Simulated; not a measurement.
BP: a vibration from a frozen displacement

The calculation used DFT LDA, scalar-relativistic, plane waves, PAW. Cutoff 420 eV, Γ-centred 12×12×6 k-points, Gaussian smearing of 0.05 eV. No spin polarisation. Energies are free energies at this smearing, counted from the undisturbed cell; pressure is positive in compression.

Reference structure (as given, not relaxed at this level; it stands at -4.7 GPa; this wurtzite form isn't the usual structure):

```
B P
1.0
     3.18832    0.00000    0.00000
    -1.59416    2.76116    0.00000
     0.00000    0.00000    5.29007
B P
2 2
Direct
  0.66667 0.33333 0.50041
  0.33333 0.66667 0.00041
  0.66667 0.33333 0.87459
  0.33333 0.66667 0.37459
```

Every B atom is moved by x along the Cartesian unit vector (0.000, 0.000, 1.000); the cell and all other atoms stay fixed. The cell's volume is 46.57 Å³; the moved atoms weigh 21.620 u together and the others 61.948 u.

```
  x (Å)  ΔE (meV/cell) total force on the moved atoms along the move (eV/Å) pressure (GPa)
-0.1000         160.46                                                3.0266         -3.6061
-0.0750          92.79                                                2.3756         -4.0003
-0.0500          42.28                                                1.6528         -4.3237
-0.0250          10.75                                                0.8578         -4.5657
 0.0000           0.00                                               -0.0104         -4.7152
 0.0250          11.89                                               -0.9530         -4.7605
 0.0500          48.28                                               -1.9712         -4.6890
 0.0750         111.09                                               -3.0662         -4.4882
 0.0875         152.95                                               -3.6308         -4.3536
 0.1000         201.86                                               -4.1994         -4.2024
```

Task: What frequency belongs to this motion?

Result: The force constant is k = −dF/dx = 36.216 eV/Å², from the parabola through x = -0.0250, 0 and 0.0250. In every cell the moved atoms swing against the rest, so the mass is μ = m₁m₂/(m₁ + m₂) = 16.027 u, and ν̃ = 521.5 cm⁻¹ × √(|k|/μ) = 784 cm⁻¹, at this cell's pressure of -4.7 GPa. To first order in x, and within 1 %, the force on every atom lies along the move and, within each of the two groups, in proportion to the atom's mass, so this is itself a mode at the zone centre of this cell, taken without macroscopic field (the transverse frequency in a polar insulator).

Task: How far does the harmonic law reach?

Result: At x = -0.100 Å, kx²/2 = 181.08 meV against the computed 160.46 meV (-11.4 %): the well softens in this direction at large amplitude.

The gap closes along the scan, which can put kinks into the curve.

The frequency of 784 cm⁻¹ reflects stiff, directional B–P covalent bonds and the low mass of boron, which carries most of the motion. The two sublattices move rigidly against each other along the polar axis, so this is the A₁ transverse optical mode of wurtzite.

The departure from the parabola is mainly an asymmetry, not a general softening: the well is steeper for positive x and shallower for negative x, and the two deviations nearly cancel at the largest amplitude. Positive x shortens the axial B–P bond head-on while stretching the three inclined bonds only slightly. Negative x stretches the axial bond instead, and a covalent bond resists compression more than extension.

Averaged over both directions, displacement makes the pressure less negative, so the force constant should rise as the cell contracts. The stretched cell therefore probably gives a lower frequency than an unstrained one would. The cubic term could also shift the observed fundamental through coupling to other phonons, which a scan of one coordinate can't capture.

Time and hardware: 10 of the runs behind this (LDA single point; inputs of 4 atoms) took 2.3 to 3.3 s of wall time each (median 2.7 s), on one thread (processor not recorded). Launch command: `dft run input.yaml --threads 1 --pin off --max-ram 1228MiB --backend cpu --events-out ev --progress --plain --runs-dir out`. The program was a development build.
